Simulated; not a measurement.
Debugging a convergence test of the k-point mesh of Cu, space group P2/m (unnamed code through its Python package).

Script `run_kconv.py`:
```python
"""k-point test for Cu."""

import csv

import dft as az
from ase import Atoms

atoms = Atoms(
    ["Cu"],
    scaled_positions=[
        [0.5, 0.5, 0.5],
    ],
    cell=[
        [11.570254, 0.0, 0.0],
        [0.0, 2.238212, 0.0],
        [-4.595624, 0.0, 21.743388],
    ],
    pbc=True,
)
cu = az.Crystal.from_ase(atoms)

job = cu.calculation().functional("lda").basis(21 * az.Ha).occupations("fermi_dirac").stress()

rows = []
for value in [0.8, 0.6, 0.5, 0.4, 0.33]:
    data = job.kpoints(spacing=value).run(threads=1).report
    rows.append((value, data["free_energy_ev"] / len(data["lattice"]["sites"]), data.n_iterations, sum(data["stress_gpa"][i][i] for i in range(3)) / 3, data["n_kpoints"]))

with open("kconv.csv", "w", newline="") as handle:
    writer = csv.writer(handle)
    writer.writerow(["spacing (1/A)", "F/atom (eV)", "iterations", "P (GPa)", "k-points"])
    writer.writerows([round(v, 5) if isinstance(v, float) else v for v in row] for row in rows)

# differences from the last row
for row in rows[:-1]:
    shift = 1000 * (row[1] - rows[-1][1])
    print(f"{row[0]}: {shift:+.2f} meV/atom" + ("  (within 2 meV)" if abs(shift) < 2 else ""))
```

`python run_kconv.py` gives:
```text
Traceback (most recent call last):
  File "run_kconv.py", line 27, in <module>
    rows.append((value, data["free_energy_ev"] / len(data["lattice"]["sites"]), data.n_iterations, sum(data["stress_gpa"][i][i] for i in range(3)) / 3, data["n_kpoints"]))
                                                                                ^^^^^^^^^^^^^^^^^
AttributeError: 'dict' object has no attribute 'n_iterations'
```

What is wrong, and how is it mended?

The fault: the report is a dict and is read by key. The change:

```diff
--- before
+++ after
@@ -26,3 +26,3 @@
     data = job.kpoints(spacing=value).run(threads=1).report
-    rows.append((value, data["free_energy_ev"] / len(data["lattice"]["sites"]), data.n_iterations, sum(data["stress_gpa"][i][i] for i in range(3)) / 3, data["n_kpoints"]))
+    rows.append((value, data["free_energy_ev"] / len(data["lattice"]["sites"]), data["n_iterations"], sum(data["stress_gpa"][i][i] for i in range(3)) / 3, data["n_kpoints"]))
```

With that change:

```console
$ python run_kconv.py
0.8: +161.50 meV/atom
0.6: -51.16 meV/atom
0.5: +20.58 meV/atom
0.4: +28.67 meV/atom
```

It writes `kconv.csv`:
```csv
spacing (1/A),F/atom (eV),iterations,P (GPa),k-points
0.8,-6552.98429,11,0.01323,3
0.6,-6553.19696,7,-0.05497,3
0.5,-6553.12521,8,-0.03719,8
0.4,-6553.11713,8,-0.0329,10
0.33,-6553.1458,7,-0.04439,10
```

The cell holds an odd number of electrons and is run without spin, so a magnetic state may lie lower. The cell holds layers, chains or clusters in vacuum, no bulk phase; its stress is averaged over the vacuum too and scales with the cell's height. Pressure is positive in compression. This isn't the structure that Cu takes at ambient conditions. Shifts are counted from the finest mesh, which is itself no proven limit. It ran for 26 s on 1 thread of Intel(R) Xeon(R) Processor @ 2.30GHz, on a shared host, peak memory 0.8 GiB.
